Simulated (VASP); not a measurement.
# TiP (P6_3/mmc) in VASP: equation of state, part 2 of 2

VASP 6.6.1. The steps go on from the part before.

## (7) Equation of state, PBEsol, 20.04 Å³/atom (volume scaled by 1.06)

The input, INCAR:

```
SYSTEM = TiP
ALGO = Normal
EDIFF = 1E-7
ENCUT = 520
GGA = PS
ISIF = 2
ISMEAR = -1
LASPH = .True.
LCHARG = .False.
LREAL = .False.
LWAVE = .False.
NBANDS = 25
NELM = 80
PREC = Accurate
SIGMA = 0.05
```

The input, KPOINTS:

```
k-points
0
Gamma
  7 7 6
  0 0 0
```

The input, POSCAR:

```
TiP
1.0
    4.3169490939      0.0000000000      0.0000000000
   -2.1584745469      3.7385875822      0.0000000000
    0.0000000000      0.0000000000      4.9664565674
Ti P
2 2
Direct
    0.3333333333      0.6666666667      0.2500000000
    0.6666666667      0.3333333333      0.7500000000
    0.6666666667      0.3333333333      0.2500000000
    0.3333333333      0.6666666667      0.7500000000
```

Potentials or basis: VASP PAW PBE potentials, release 64 (Ti_sv, P).

The run is started by

```console
> cat potpaw_PBE.64/Ti_sv/POTCAR potpaw_PBE.64/P/POTCAR > POTCAR
> mpirun -np 1 vasp_std > vasp.out
```

OUTCAR:

```text
SYSTEM = TiP
   EDIFF = 1E-7
   ENCUT = 520
   GGA = PS
   ISIF = 2
   ISMEAR = -1
   LASPH = .True.
   LREAL = .False.
   NELM = 80
   PREC = Accurate

 Found     32 irreducible k-points:

 Following reciprocal coordinates:
            Coordinates               Weight
  0.000000  0.000000  0.000000      1.000000
  0.142857  0.000000  0.000000      6.000000
  0.285714  0.000000  0.000000      6.000000
  0.428571  0.000000  0.000000      6.000000
  0.142857  0.142857  0.000000      6.000000
  0.285714  0.142857  0.000000     12.000000
   k-points           NKPTS =     32   k-points in BZ     NKDIM =     32   number of bands    NBANDS=     25
[... 247 lines left out ...]
  -------------------------------------------------------------------------------------
  Total       -3.9215870     -3.9215870     -4.9987880     -0.0000000      0.0000000      0.0000000
  in kB      -78.3865069    -78.3865069    -99.9181006     -0.0000000      0.0000000      0.0000000
  external PRESSURE =     -85.5637048 kB  Pullay stress =       0.0000000 kB

 VOLUME and BASIS-vectors are now :
 -----------------------------------------------------------------------------
  energy-cutoff  :      520.00
  volume of cell :       80.16
      direct lattice vectors                 reciprocal lattice vectors
     4.316949094  0.000000000  0.000000000     0.231645076  0.133740347  0.000000000
    -2.158474547  3.738587582  0.000000000     0.000000000  0.267480694  0.000000000
     0.000000000  0.000000000  4.966456567     0.000000000  0.000000000  0.201350799

 POSITION                                       TOTAL-FORCE (eV/Angst)
 -----------------------------------------------------------------------------------
     -0.00000      2.49239      1.24161         0.000000     -0.000000      0.000000
      2.15847      1.24620      3.72484        -0.000000      0.000000      0.000000
      2.15847      1.24620      1.24161         0.000000      0.000000      0.000000
     -0.00000      2.49239      3.72484        -0.000000     -0.000000      0.000000
 -----------------------------------------------------------------------------------
    total drift:                                0.000000     -0.000000      0.000000

  FREE ENERGIE OF THE ION-ELECTRON SYSTEM (eV)
  ---------------------------------------------------
  free  energy   TOTEN  =       -31.7366844640 eV

  energy  without entropy=      -31.7054670958  energy(sigma->0) =      -31.72107578
```

OSZICAR:

```text
N       E                     dE             d eps       ncg     rms          rms(c)
DAV:   1     0.360582535095E+03    0.36058E+03   -0.16839E+04  1616   0.144E+03
DAV:   2     0.694330240774E+01   -0.35364E+03   -0.34244E+03  1630   0.428E+02
DAV:   3    -0.331042429239E+02   -0.40048E+02   -0.39307E+02  2743   0.126E+02
DAV:   4    -0.369510110875E+02   -0.38468E+01   -0.38265E+01  2436   0.333E+01
DAV:   5    -0.371772912454E+02   -0.22628E+00   -0.22617E+00  2386   0.634E+00    0.166E+01
DAV:   6    -0.320935422277E+02    0.50837E+01   -0.34470E+01  2129   0.456E+01    0.653E+00
DAV:   7    -0.317830469162E+02    0.31050E+00   -0.58259E+00  1944   0.189E+01    0.439E+00
DAV:   8    -0.317792666914E+02    0.37802E-02   -0.82125E-01  2031   0.728E+00    0.172E+00
DAV:   9    -0.317355117135E+02    0.43755E-01   -0.19274E-01  2109   0.394E+00    0.503E-01
DAV:  10    -0.317367315871E+02   -0.12199E-02   -0.14387E-02  2244   0.837E-01    0.170E-01
DAV:  11    -0.317367583755E+02   -0.26788E-04   -0.22131E-03  2090   0.367E-01    0.632E-02
DAV:  12    -0.317366987485E+02    0.59627E-04   -0.72842E-04  2127   0.218E-01    0.283E-02
DAV:  13    -0.317366837124E+02    0.15036E-04   -0.72729E-05  2136   0.746E-02    0.550E-03
DAV:  14    -0.317366846910E+02   -0.97858E-06   -0.64374E-06  2489   0.139E-02    0.575E-03
DAV:  15    -0.317366845288E+02    0.16218E-06   -0.24744E-06  2207   0.120E-02    0.218E-03
DAV:  16    -0.317366844640E+02    0.64809E-07   -0.64524E-07  1873   0.679E-03
   1 F= -.31736684E+02 E0= -.31721076E+02  d E =-.312174E-01
```

stdout:

```text
POSCAR found type information on POSCAR TiP
 POSCAR found :  2 types and       4 ions
 scaLAPACK will be used
 -----------------------------------------------------------------------------
|                                                                             |
|                                                                             |
|     You enforced a specific xc type in the INCAR file but a different       |
|     I HOPE YOU KNOW WHAT YOU ARE DOING!                                     |
|                                                                             |
 -----------------------------------------------------------------------------

 LDA part: xc-table for (Slater+PW92), standard interpolation
 POSCAR, INCAR and KPOINTS ok, starting setup
 FFT: planning ... GRIDC
 FFT: planning ... GRID_SOFT
 FFT: planning ... GRID
 WAVECAR not read
 entering main loop
```

Run time: 29 s. Hardware: 1 thread of Intel Xeon 6975P-C (Granite Rapids), shared host; peak memory 0.22 GiB.

Results:

- Free energy: -31.7367 eV
- Pressure: -8.6 GPa
- Band gap on the k mesh: none (metal or under the smearing width)

Caveat: the PAW data sets were made with another functional, which shifts forces and pressure a little.

## (8) Equation of state, PBEsol

This step only gathers the single runs of the series.

Results:

```yaml
Equilibrium_volume: 18.31 Å³/atom
Bulk_modulus_at_fixed_shape_and_positions: 113 GPa
Pressure_derivative_of_the_bulk_modulus: 4.0
```

Energy against volume, from the lowest point:
| volume (Å³/atom) | energy (meV/atom) |
| --- | --- |
| 17.770 | 5.39 |
| 18.148 | 0.00 |
| 18.526 | 0.38 |
| 18.905 | 5.95 |
| 19.283 | 16.21 |
| 19.661 | 30.71 |
| 20.039 | 49.03 |

Caveat: the cell was scaled at fixed shape and fractional positions, which overstates the stiffness of a crystal with free parameters, most of all of layers and chains; the PAW data sets were made with another functional, which shifts forces and pressure a little.
